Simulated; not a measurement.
## Li3Sb: the effect of functional

Crystal: Li3Sb.

```
Sb Li
1.0
     0.00000    3.27246    3.27246
     3.27246    0.00000    3.27246
     3.27246    3.27246    0.00000
Sb Li
1 3
Direct
  0.00000 0.00000 0.00000
  0.25000 0.25000 0.25000
  0.75000 0.75000 0.75000
  0.50000 0.50000 0.50000
```

The cell comes from a database or a generator and needn't be the stable form of this composition.

Alike in all runs:

```yaml
Program: an electronic-structure code
Task: band structure
Potentials_or_basis: all-electron LAPW, scalar-relativistic
Cutoff: 138 eV (chosen from the basis error)
Basis_error_allowed: 0.002 eV/atom
k_mesh: 7 × 7 × 7
Occupations: fermi-dirac, width 0.05 eV
Spin: no spin polarisation
```

| functional | gap on the mesh (eV) | pressure (GPa) |
| --- | --- | --- |
| LDA | 0.83 | -2.4 |
| PBEsol | 0.80 | -0.8 |
| r2SCAN | ? | ? |

Problem. What does the run with functional r2SCAN give?

Solution. gap on the mesh 1.20 eV; pressure 0.0 GPa.

Caveats: spin-orbit coupling is left out, which moves the levels of the heavy elements; the mesh misses the band edges, which the band path finds closer together.

Runs at the PBE level aren't shown here.

Wall time of the runs with 4 atoms in the input: LDA band structure, 3.9 s; PBEsol band structure, 4.4 s; r2SCAN band structure, 4.9 s. They ran on 2 threads of Arm Neoverse V1. Each time covers all that its run computed. The hosts were shared with other jobs. The program was a development build.
